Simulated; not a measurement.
## CuPd: levels with and without spin–orbit coupling

```
Cu Pd
1.0
     2.98800    0.00000    0.00000
     0.00000    2.98800    0.00000
     0.00000    0.00000    2.98800
Cu Pd
1 1
Direct
  0.00000 0.00000 0.00000
  0.50000 0.50000 0.50000
```

Atom numbers follow the list: Cu1, Pd2.

The cell is COD entry 9008813, as deposited and not checked against the literature; nothing was relaxed.

Spin polarisation is left out, and whether a magnetic state lies lower isn't shown here.

All numbers are computed: DFT, PBE, all-electron LAPW, scalar-relativistic; DFT, PBE, all-electron LAPW, Dirac equation with spin-orbit coupling.

Numerical set-up: a Γ-centred 14×14×14 k mesh, Fermi–Dirac smearing of 0.05 eV, basis error target 0.25 meV/atom, no spin polarisation.

Levels between -8 and 5 eV, each run counted from its own valence-band top where it has a gap, else its Fermi level. Scalar levels are listed once for both spins; with the coupling every spinor state is counted. Levels near the edges of the range can cross them.

At Γ (0.000, 0.000, 0.000) the scalar-relativistic levels are -7.77, -4.51 (×2), -2.41 (×3), -1.09 (×2), -0.12 (×3). What are they with spin–orbit coupling?

-7.79 (×2), -4.54 (×4), -2.52 (×4), -2.29 (×2), -1.09 (×4), -0.23 (×4), 0.05 (×2).

At M (0.500, 0.500, 0.000) the scalar-relativistic levels are -5.20, -4.34, -3.37 (×2), -1.27, -1.23, -1.01, -0.26, 0.03 (×2), 0.85 (×2). What are they with spin–orbit coupling?

-5.22 (×2), -4.37 (×2), -3.42 (×2), -3.39 (×2), -1.28 (×2), -1.27 (×2), -1.00 (×2), -0.31 (×2), 0.01 (×2), 0.08 (×2), 0.74 (×2), 0.91 (×2).

At R (0.500, 0.500, 0.500) the scalar-relativistic levels are -3.87 (×3), -2.60 (×3), -1.21 (×2), -0.20 (×2). What are they with spin–orbit coupling?

-3.96 (×4), -3.79 (×2), -2.65 (×4), -2.58 (×2), -1.22 (×4), -0.22 (×4).

Timing: of two timed runs behind this (inputs of 2 atoms), the shorter needed 60 s of wall time and the longer 11 min, on one thread of Arm Neoverse V2 (where recorded). Launch command of the longer: `dft run input.yaml --threads 1 --pin off --max-ram 2048MiB --backend cpu --events-out ev --progress --plain --runs-dir out`. Some hosts were shared, so the times are rough. The program was a development build.
